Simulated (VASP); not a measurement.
Here is a VASP 6.6.1 calculation.

INCAR

```
SYSTEM = CaOsO3
ALGO = Normal
EDIFF = 1E-7
ENCUT = 520
GGA = PE
ISIF = 2
ISMEAR = 1
LASPH = .TRUE.
LCHARG = .FALSE.
LREAL = .FALSE.
LWAVE = .FALSE.
NBANDS = 26
NELM = 80
PREC = Accurate
SIGMA = 0.1
```

File KPOINTS:

```
k-points
0
G
  5 5 5
  0 0 0
```

The input POSCAR:

```
CaOsO3
1.0
    3.9521630000      0.0000000000      0.0000000000
    0.0000000000      3.9521630000      0.0000000000
    0.0000000000      0.0000000000      3.9521630000
Ca Os O
1 1 3
Direct
    0.0000000000      0.0000000000      0.0000000000
    0.5000000000      0.5000000000      0.5000000000
    0.5000000000      0.5000000000      0.0000000000
    0.5000000000      0.0000000000      0.5000000000
    0.0000000000      0.5000000000      0.5000000000
```

Potentials or basis: VASP PAW PBE potentials, release 64 (Ca_sv, Os, O).

Command:

```console
$ cat potpaw_PBE.64/Ca_sv/POTCAR potpaw_PBE.64/Os/POTCAR potpaw_PBE.64/O/POTCAR > POTCAR
$ mpirun -np 1 vasp_std > vasp.out
```

(1) Predict the pressure.

(2) Estimate the band gap on the k mesh.

Results:

(1) -0.4 GPa.

(2) none (metal or under the smearing width).

The PBE single point behind this (5 atoms in its input) took 19 s of wall time on one MPI rank of Intel Xeon Platinum 8259CL (Skylake/Cascade Lake). The host was shared with other jobs.
